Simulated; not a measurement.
# LaTe: pressure against volume scale

Results calculated with an electronic-structure code, not measured. Periodic Kohn-Sham DFT of a crystal at fixed atoms, scaled to volume_scale times the given cell; pressure positive in compression, energy less spherical unpolarised free atoms, largest_vzz the field gradient of largest size among the nuclei.

The cell before it is scaled or strained (space group Fm-3m, No. 225):
```
CELL_PARAMETERS angstrom
0.00000 3.21100 3.21100
3.21100 0.00000 3.21100
3.21100 3.21100 0.00000
ATOMIC_POSITIONS crystal
La 0.00000 0.00000 0.00000
Te 0.50000 0.50000 0.50000
```

Settings of every row: method frozen-core PAW; functional PBE; relativity scalar; k mesh 10x10x10; filling fermi-dirac; smearing width 0.08 eV; wave cutoff 420 eV; paw set soft_2.

Atom start moment: 0 on all atoms.

Limits: no spin-orbit coupling on heavy atoms.

```
row  volume scale  V (Å³/atom)  pressure (GPa)
  1        0.9405       31.137           6.225
  2          0.98       32.445           3.152
  3             1       33.107           1.829
  4          1.02       33.769               ?
  5          1.06       35.094          -1.382
```

Question: what pressure should row 4 give?

Worked fit of pressure. Take u = (V_r/V)^(2/3) − 1 with V_r = 32.776 Å³ an atom, which is twice the finite (Eulerian) strain; such expansions in the strain, on which the Birch-Murnaghan equation of state is built, carry the rest volume and the bulk modulus. The shown rows have u = 0.03479, 0.00679, -0.00668, -0.04453. Least squares give pressure = 2.473 + 98.505 × u + 268.13 × u² GPa; a straight line predicts inner rows, each left out in turn, worse (root mean square 0.27 against 0.0044 GPa). The rows lie off it by 0.000, -0.002, 0.002, 0.000. The pressure vanishes at u = -0.0271, or V = 34.16 Å³ an atom, and there the bulk modulus at fixed shape and fractions is B = −V dP/dV = (2/3)(1 + u) dP/du = 54.5 GPa. The withheld row has u = -0.0197, so the fit gives 2.473 + 98.505 × (-0.0197) + 268.13 × (-0.0197)² = 0.637 GPa.

The calculation gave 0.641 GPa. The fit lies 0.004 GPa (0.053 % of the column's range) below it; its largest miss of a shown row is 0.002 GPa.

Cost: 5 timed runs behind this (inputs of 2 atoms) needed 6.4 to 17 s of wall time each (median 7.9 s), on one thread (processor not recorded). Launch command: `dft run input.yaml --threads 1 --pin off --max-ram 2048MiB --backend cpu --events-out ev --progress --plain --runs-dir out`. The program was a development build.
